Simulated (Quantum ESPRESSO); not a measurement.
# TiMo in Quantum ESPRESSO: the effect of dispersion

The system is TiMo.

```
CELL_PARAMETERS angstrom
1.59357 -2.36042 0.00000
1.59357 2.36042 0.00000
0.00000 0.00000 4.25072
ATOMIC_POSITIONS crystal
Mo 0.00000 0.00000 0.00000
Ti 0.50000 0.50000 0.50000
```

The cell comes from a database or a generator and needn't be the stable form of this composition.

Alike in all runs:

- Program: Quantum ESPRESSO 7.5
- Task: relaxation of cell and atoms
- Functional: PBEsol
- Potentials or basis: GBRV 1.5 PBEsol
- Cutoff: 612 eV
- Density cutoff: 4898 eV
- k mesh: 10 × 10 × 6
- Occupations: fermi-dirac, width 0.05 eV
- Spin: no spin polarisation

Each run relaxes the cell or the atoms first.

```csv
dispersion,relaxed volume (Å³/atom),relaxed volume (Å³/atom)
none,?,?
D3,14.96,14.96
D3(BJ),14.92,14.92
rVV10,15.10,15.10
D4,15.18,15.18
```

**Question.** What does the run with dispersion none give?

**Answer.** Relaxed volume 15.35 Å³/atom; relaxed volume 15.35 Å³/atom.

Caveats: pairwise dispersion overbinds metals, which lowers pressure and volume (some runs); rVV10's parameter b was fitted to another functional (some runs).

Cost: 5 timed runs behind this (inputs of 2 atoms) took 3.3 to 13 min of wall time each (median 12 min), on 2 MPI ranks of Arm Neoverse V2. Among them: PBEsol+D3 cell relaxation, 3.9 min; PBEsol cell relaxation, 13 min. Each time covers all that its run computed. The hosts were shared with other jobs, which can slow a run.
